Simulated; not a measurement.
MnRh (Pm-3m): electronic heat capacity from the density of states

Theory: DFT r2SCAN, scalar-relativistic, plane waves, PAW.

Settings: cutoff 500 eV, Γ-centred mesh 16×16×12 on the computed 2-atom cell, Gaussian smearing of 0.10 eV; collinear spin from starting moments 4.07 0.51 μB.

Relaxed cell: Pm-3m, a = 3.023 Å, b = 3.023 Å, c = 3.023 Å, α = 90.00°, β = 90.00°, γ = 90.00°, 2 atoms in the primitive cell. Whether it is the stable form of this composition wasn't checked.

The density of states at the Fermi level is 1.580 states/eV in the cell of 2 atoms (1 formula unit; both spins, tetrahedra on a 24×24×18 mesh). The run ends with a moment of 4.16 μB a cell (largest on a site 3.70 μB), and the figure is for this state; a paramagnetic sample can have a quite different one. Another magnetic order, if the compound takes it, can change N(E_F) and the shape of the cell a good deal.

Task: What Sommerfeld coefficient does this give?

Result: Per formula unit N(E_F) = 1.580 states/eV. γ = (π²/3) k_B² N(E_F) N_A = 2.357 mJ/(mol K²) per state/eV, so γ = 3.7 mJ/(mol K²), a mole of formula units. This is the bare band result: a measured γ of the same phase and magnetic order is as a rule larger by a factor 1 + λ from phonons and spin fluctuations. N(E_F) at one energy is sensitive to the mesh where the density of states has sharp peaks.

The state reached may not be the lowest one. Only parallel moments were tried here.

Only this magnetic start was tried.

Cost: 1 run of about 2.1 core-minutes, on Arm Neoverse V1 (shared hosts).